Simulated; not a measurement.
# Compressing CdAg: a fit and a missing row

CdAg, Pm-3m, a = 3.310 Å. The structure is a COD entry; whether it is the stable form wasn't checked. The program: PBEsol, PAW, 420 eV, Γ-centred 12×12×12 mesh on 2 atoms, Gaussian smearing 0.10 eV; no spin polarisation. Symmetry fixes shape and atoms, so the cell is only scaled; pressure is positive in compression.

| V (Å³/atom) | P (GPa) |
| --- | --- |
| 15.953 | ? |
| 16.497 | 11.84 |
| 17.040 | 7.10 |
| 17.584 | 3.21 |
| 18.128 | 0.01 |
| 18.672 | -2.61 |
| 19.216 | -4.76 |
| 19.941 | -7.00 |

**Question.** Take V0 = 18.128 Å³/atom, count pressures from its P0 = 0.01 GPa, fit the third-order Birch–Murnaghan form to the other rows, and predict the missing pressure.

**Answer.** With the Eulerian strain f = ½[(V0/V)^(2/3) − 1] and y = (P − P0)/[3f(1 + 2f)^(5/2)], the form is the line y = B0 + 1.5 B0 (B0′ − 4) f. Rows (f, y): 0.03244, 103.9; 0.02106, 101.2; 0.01026, 98.8; -0.00976, 94.0; -0.01906, 91.9; -0.03078, 89.0. Means f = 0.0006933, y = 96.467; Σ(Δf)² = 0.003004, ΣΔfΔy = 0.7057; the slope is their ratio. y = 96.30 + 234.9 f GPa, so B0 = 96.3 GPa and B0′ = 4 + 2 × (234.9)/(3 × 96.30) = 5.63. At V = 15.953, f = 0.04447, y = 106.75 and P = 17.63 GPa. The run gave 17.60 GPa, so the fit is 0.03 GPa too high, a small miss on the scale of the series.

Wall time of the runs with 2 atoms in the input, where recorded: PBEsol single point (7 runs), 3.2 to 5 s each on one thread of Arm Neoverse V1; PBEsol cell relaxation, 16 s on one thread of Arm Neoverse V2. This isn't a like-for-like benchmark. The hosts were shared, so the times are rough. The program was a development build.
